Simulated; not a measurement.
(001) slab cut from the bulk of Ti2O, P-3m1 (No. 164); the slab's formula is Ti2O:

```xyz
9
Lattice="2.9790 0.0000 0.0000 -1.4895 2.5799 0.0000 0.0000 0.0000 27.1678" Properties=species:S:1:pos:R:3 pbc="T T T"
Ti    0.0000    1.7199    7.5000
O     0.0000    0.0000    8.7789
Ti    1.4895    0.8600   10.0578
Ti    0.0000    1.7199   12.3050
O     0.0000    0.0000   13.5839
Ti    1.4895    0.8600   14.8628
Ti    0.0000    1.7199   17.1100
O     0.0000    0.0000   18.3889
Ti    1.4895    0.8600   19.6678
```

These are results of DFT PBE, scalar-relativistic, plane waves, PAW, not measurements. Plane waves to 420 eV, a k mesh through Γ of 12×12×1 on the computed 9-atom cell and Gaussian smearing (0.10 eV); no spin polarisation. The cell repeats along c with a dipole correction in the vacuum.

**Question.** What forces act on the atoms?

**Answer.**
```csv
atom,Fx (eV/Å),Fy (eV/Å),Fz (eV/Å)
Ti1,0.000,0.000,0.122
O2,0.000,0.000,0.204
Ti3,0.000,0.000,-0.356
Ti4,0.000,0.000,-0.033
O5,0.000,0.000,0.000
Ti6,0.000,0.000,0.033
Ti7,0.000,0.000,0.356
O8,0.000,0.000,-0.204
Ti9,0.000,0.000,-0.122
```

Spin polarisation was left out, and a magnetic state may lie lower.

Wall time of the runs: PBE single point (9 atoms), 27 s on one thread (processor not recorded); PBE cell relaxation (3 atoms), 66 s on one thread of Intel Xeon Platinum 8259CL (Skylake/Cascade Lake). The times give a sense of scale, and aren't a controlled comparison. Some hosts were shared with other jobs. The program was a development build.
